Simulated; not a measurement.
## WN: do energies and stresses tell the same story?

These are results of an electronic-structure code, DFT PBE, scalar-relativistic, plane waves, PAW, not measurements.

Cutoff 420 eV; k points 18×18×14 on the computed 2-atom cell (Γ-centred); Gaussian smearing, width 0.10 eV; no spin polarisation.

Relaxed cell: P-6m2, a = 2.868 Å, b = 2.868 Å, c = 2.902 Å, α = 90.00°, β = 90.00°, γ = 120.00°, 2 atoms in the primitive cell. Whether it is the stable form of this composition wasn't checked.

Energies at zero smearing and pressures from the stress tensor, at volumes with shape and atoms relaxed:
| V (Å³/atom) | E − E(first) (meV/atom) | P (GPa) |
| --- | --- | --- |
| 9.097 | 0.00 | 63.24 |
| 9.407 | -102.61 | 43.35 |
| 9.717 | -169.68 | 26.47 |
| 10.027 | -206.64 | 12.15 |
| 10.338 | -218.03 | 0.00 |
| 10.648 | -207.74 | -10.32 |
| 10.958 | -179.05 | -19.07 |
| 11.371 | -116.97 | -28.67 |

Question: Check P = −dE/dV between neighbouring volumes, and get the bulk modulus from the pressures alone.

Answer: With 1 eV/Å³ = 160.2 GPa:
```tsv
middle V (Å³/atom)	−ΔE/ΔV (GPa)	mean P (GPa)
9.252	53.009	53.297
9.562	34.650	34.911
9.872	19.096	19.313
10.183	5.882	6.075
10.493	-5.315	-5.161
10.803	-14.823	-14.692
11.165	-24.054	-23.870
```

The two differ by 0.29 GPa at most. The mean of two end pressures misses the average over a step by about ΔV² P″/12, up to 0.27 GPa here; with that taken off 0.03 GPa remains. The stress is the derivative of the free energy, not of the energy at zero smearing, and with free energies 0.01 GPa remains. Around V = 10.338 Å³/atom, the two neighbours give B = −V ΔP/ΔV = 10.338 × 22.47 / 0.620 = 374.5 GPa, against B0 = 372.3 GPa from the Birch–Murnaghan fit of the energies.

Spin–orbit coupling is left out, which can shift energies with elements as heavy as these. Spin polarisation was left out, and a magnetic state may lie lower.

Cost: 9 runs of about 6.7 core-minutes in all, on Intel Xeon Platinum 8259CL (Skylake/Cascade Lake) (shared hosts).